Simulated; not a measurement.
Crystal: BeNi.

```
CELL_PARAMETERS angstrom
2.58700 0.00000 0.00000
0.00000 2.58700 0.00000
0.00000 0.00000 2.58700
ATOMIC_POSITIONS crystal
Ni 0.50000 0.50000 0.50000
Be 0.00000 0.00000 0.00000
```

The cell comes from a database or a generator and needn't be the stable form of this composition.

Base run:

```yaml
Program: an electronic-structure code
Functional: LDA
Potentials_or_basis: all-electron LAPW, scalar-relativistic
Cutoff: 284 eV (chosen from the basis error)
Basis_error_allowed: 0.001 eV/atom
k_mesh: 10 × 10 × 10
Occupations: fermi-dirac, width 0.05 eV
Spin: collinear spin, ferromagnetic start
Starting_moments: "[1.0, 0.0] μB"
```

Its results: pressure -7.4 GPa; net moment 0.00 μB per cell.

Task: The run is repeated on the same cell with these changes: functional from LDA to r2SCAN. What comes out?

Result: Pressure 0.6 GPa; net moment 0.11 μB per cell; site moments Ni +0.11; Be -0.00 μB.

Caveats: the starting moments weren't kept (some runs).

Wall-clock times with 2 atoms in the input: LDA band structure, 11 s; r2SCAN band structure, 18 s. They ran on 2 threads of AMD EPYC 7R43 (Zen 3). This isn't a like-for-like benchmark. The hosts were shared, and the program was a development build.
